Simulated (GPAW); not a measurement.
**Li3BrO in GPAW: convergence with plane-wave cutoff (eV)**

Crystal: Li3BrO.

```xyz
5
Lattice="4.0560 0.0000 0.0000 0.0000 4.0560 0.0000 0.0000 0.0000 4.0560" Properties=species:S:1:pos:R:3 pbc="T T T"
Br    2.0280    2.0280    2.0280
O     0.0000    0.0000    0.0000
Li    0.0000    0.0000    2.0280
Li    0.0000    2.0280    0.0000
Li    2.0280    0.0000    0.0000
```

* Program: GPAW 26.7.0
* Task: convergence study
* Functional: PBEsol
* Potentials or basis: PAW data sets generated in the run's folder for this functional
* Cutoff: 300 eV
* Basis: pw
* k mesh: 7 × 7 × 7
* Occupations: fermi-dirac, width 0.05 eV
* Spin: no spin polarisation

These are the settings of the first run; the series varies plane-wave cutoff (eV), with any setting tied to it.

Hardware: 1 thread of Arm Neoverse V2 (shared host).

**Question.** The values tried are 300, 350, 400, 500, 600, 700, 800, 1000, 1200, loosest first. From which on does the pressure stay within 0.1 GPa of the tightest run that finished?

**Answer.** From 800 on.

| plane-wave cutoff (eV) | energy less the tightest run, at zero smearing (meV/atom) | pressure (GPa) | gap on the mesh (eV) | SCF cycles | CPU time (s) | peak memory (GiB) |
| --- | --- | --- | --- | --- | --- | --- |
| 300 | 1416.57 | -46.15 | 3.811 | 10 | 8.3 | 0.14 |
| 350 | 732.80 | -30.95 | 3.951 | 10 | 8.9 | 0.14 |
| 400 | 368.78 | -20.11 | 3.951 | 11 | 9.1 | 0.15 |
| 500 | 85.86 | -8.93 | 3.991 | 11 | 14 | 0.16 |
| 600 | 17.28 | -5.14 | 4.000 | 11 | 15 | 0.17 |
| 700 | 2.74 | -4.03 | 4.001 | 11 | 16 | 0.18 |
| 800 | 0.38 | -3.77 | 4.001 | 11 | 22 | 0.2 |
| 1000 | 0.11 | -3.73 | 4.001 | 11 | 29 | 0.23 |
| 1200 | 0.00 | -3.74 | 4.001 | 11 | 43 | 0.27 |

Against the tightest run, the energy stays within 1 meV/atom from 800 on; the gap on the mesh stays within 0.01 eV from 600 on. The tightest run that finished is the yardstick and may itself not be fully converged.

Caveat, for the tightest run too: an odd mesh through Γ misses points on the zone boundary, where band edges often lie.
